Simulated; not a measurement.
A run of the program is set up as follows.

input.yaml

```yaml
crystal:
  lattice:
    - [3.447, 0.0, 0.0]
    - [0.0, 3.447, 0.0]
    - [0.0, 0.0, 3.447]
  atoms:
    - { symbol: Yb, position: [0.5, 0.5, 0.5], spin: 1.2 }
    - { symbol: Pd, position: [0.0, 0.0, 0.0] }
hamiltonian:
  xc: pbe
  pseudopotentials: { kind: paw }
magnetization:
  spin_polarized: true
  initial_magnetization: 1.2
  spin_locking: { lock_magnetization: hard }
kpoints:
  mp_grid: { grid: [7, 7, 7] }
scf:
  occupations: { method: fermi_dirac, width: 0.05 }
  lower_state_search: "off"
output:
  forces: true
  stress: true
  eigenvalues: true
```

Potentials or basis: built-in PAW.

The run is started by

```sh
$ dft run input.yaml --threads 2 --pin off --max-ram 5632MiB --backend cpu --events-out ev --progress --plain --runs-dir out
```

Problem. Predict the pressure.

Solution. 4.3 GPa.

Caveat: spin-orbit coupling is left out, which moves the levels of the heavy elements; the total moment is fixed, so each spin has its own Fermi level; without U or exact exchange the f levels are misplaced, which can close gaps and shift moments and volumes; the thresholds are loose for stress. The state reached can hang on the start; a lower one may exist.

Time and hardware: the PBE single point behind this (2 atoms in its input) took 2.3 s of wall time on 2 threads of Arm Neoverse V1, with a peak memory of 0.31 GiB. The host was shared, and the program was a development build.
